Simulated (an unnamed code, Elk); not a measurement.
ZrIr: Fourier components of the all-electron density

```
Zr Ir
1.0
     3.31800    0.00000    0.00000
     0.00000    3.31800    0.00000
     0.00000    0.00000    3.31800
Zr Ir
1 1
Direct
  0.50000 0.50000 0.50000
  0.00000 0.00000 0.00000
```

Atoms are numbered in the order listed.

Conventional cell: a = 3.318 Å, b = 3.318 Å, c = 3.318 Å, α = 90.00°, β = 90.00°, γ = 90.00°. Zr (atom 1) has 8 Ir at 2.87 Å as nearest neighbours. Ir (atom 2) is surrounded by 8 Zr at 2.87 Å.

The cell is COD entry 1523583, as deposited and not checked against the literature; nothing was relaxed.

Spin polarisation is left out, and whether a magnetic state lies lower isn't shown here.

Spin–orbit coupling is left out, though it moves levels of the heavy atoms by tenths of an eV or more.

All numbers below come from DFT, PBE, all-electron APW+lo, Dirac cores, scalar-relativistic bands (Elk 11.2.3 with local patches).

The runs use a Γ-centred 9×9×9 k mesh, Fermi–Dirac smearing of 0.0816 eV, R·Kmax = 8 on the mean sphere radius, lmax = 10, no spin polarisation; the unnamed code's LAPW agrees with Elk's plain run of this crystal in finding no gap (where the two part, Elk's levels and gaps are left out).

|F| is in electrons for the cell listed above (2 atoms), for atoms at rest (no thermal factor, no anomalous dispersion); h k l refer to that cell's reciprocal vectors, one member of each set of equal d and |F|.

```json
{"h k l": "1 0 0", "count": "6", "d (Å)": "3.3180", "sin θ/λ (1/Å)": "0.151", "F modulus (e)": "35.46"}
{"h k l": "0 1 -1", "count": "12", "d (Å)": "2.3462", "sin θ/λ (1/Å)": "0.213", "F modulus (e)": "?"}
{"h k l": "1 1 -1", "count": "8", "d (Å)": "1.9156", "sin θ/λ (1/Å)": "0.261", "F modulus (e)": "31.72"}
{"h k l": "2 0 0", "count": "6", "d (Å)": "1.6590", "sin θ/λ (1/Å)": "0.301", "F modulus (e)": "?"}
{"h k l": "1 0 2", "count": "24", "d (Å)": "1.4839", "sin θ/λ (1/Å)": "0.337", "F modulus (e)": "29.42"}
{"h k l": "1 1 2", "count": "24", "d (Å)": "1.3546", "sin θ/λ (1/Å)": "0.369", "F modulus (e)": "77.82"}
{"h k l": "0 2 -2", "count": "12", "d (Å)": "1.1731", "sin θ/λ (1/Å)": "0.426", "F modulus (e)": "?"}
{"h k l": "1 2 -2", "count": "24", "d (Å)": "1.1060", "sin θ/λ (1/Å)": "0.452", "F modulus (e)": "26.14"}
{"h k l": "0 3 0", "count": "6", "d (Å)": "1.1060", "sin θ/λ (1/Å)": "0.452", "F modulus (e)": "26.09"}
{"h k l": "3 0 -1", "count": "24", "d (Å)": "1.0492", "sin θ/λ (1/Å)": "0.477", "F modulus (e)": "68.36"}
{"h k l": "3 1 1", "count": "24", "d (Å)": "1.0004", "sin θ/λ (1/Å)": "0.500", "F modulus (e)": "24.80"}
{"h k l": "2 -2 2", "count": "8", "d (Å)": "0.9578", "sin θ/λ (1/Å)": "0.522", "F modulus (e)": "65.00"}
```

(1) Fill in the row 0 2 -2.

(2) Fill in the row 2 0 0.

(3) Fill in the row 0 1 -1.

(4) What is F(000)?

Results:

(1) |F| = 72.59 e.

(2) |F| = 84.55 e.

(3) |F| = 94.68 e.

(4) The number of electrons in the cell, 117.

Wall-clock times with 2 atoms in the input: unnamed code, 41 s, on one thread (processor not recorded). Time covers all that its run computed. The unnamed code was a development build.
